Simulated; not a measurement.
Input and command of a plane-wave DFT calculation:

```yaml
crystal:
  lattice:
    - [5.6355718269, 0.0, 0.0]
    - [-2.8177859134, 4.8805483669, 0.0]
    - [0.0, 0.0, 5.2415948888]
  atoms:
    - { symbol: Cs, position: [0.3333333333, 0.6666666667, 0.2721371277] }
    - { symbol: Cs, position: [0.6666666667, 0.3333333333, 0.7278628723] }
    - { symbol: Pt, position: [0.0, 0.0, 0.0] }
    - { symbol: C, position: [-0.1056916627, -0.1183327294, 0.4948643738] }
    - { symbol: C, position: [0.1056916627, 0.1183327294, 0.5051356262] }
basis:
  ecutwfc: 420
kpoints:
  mp_grid: { grid: [6, 6, 6] }
hamiltonian:
  xc: pbe
  dispersion: d3bj
scf:
  occupations: { method: gaussian, width: 0.02 }
output:
  forces: true
  stress: true
  eigenvalues: true
relax:
  adjacent_minimum: "off"
  f_tol: 0.04
  max_steps: 70
  cell: { stress_tol: 0.2 }
```

```bash
dft run input.yaml --threads 2 --pin off --max-ram 5120MiB --backend cpu --events-out ev --progress --plain --runs-dir out
```

Processor: Arm Neoverse V1, 2 threads, on a host shared with other jobs.

Question: How long does it run, and how much memory does it take?

Answer: About 5.9 min on 2 threads of Arm Neoverse V1 (shared host), peak memory 0.7 GiB. It solves 27 bands at 112 k points (the mesh reduced by the symmetry that the task leaves, which can be less than the crystal's) with about 2501 plane waves (on the last cell), in 167 SCF iterations over 23 ionic steps.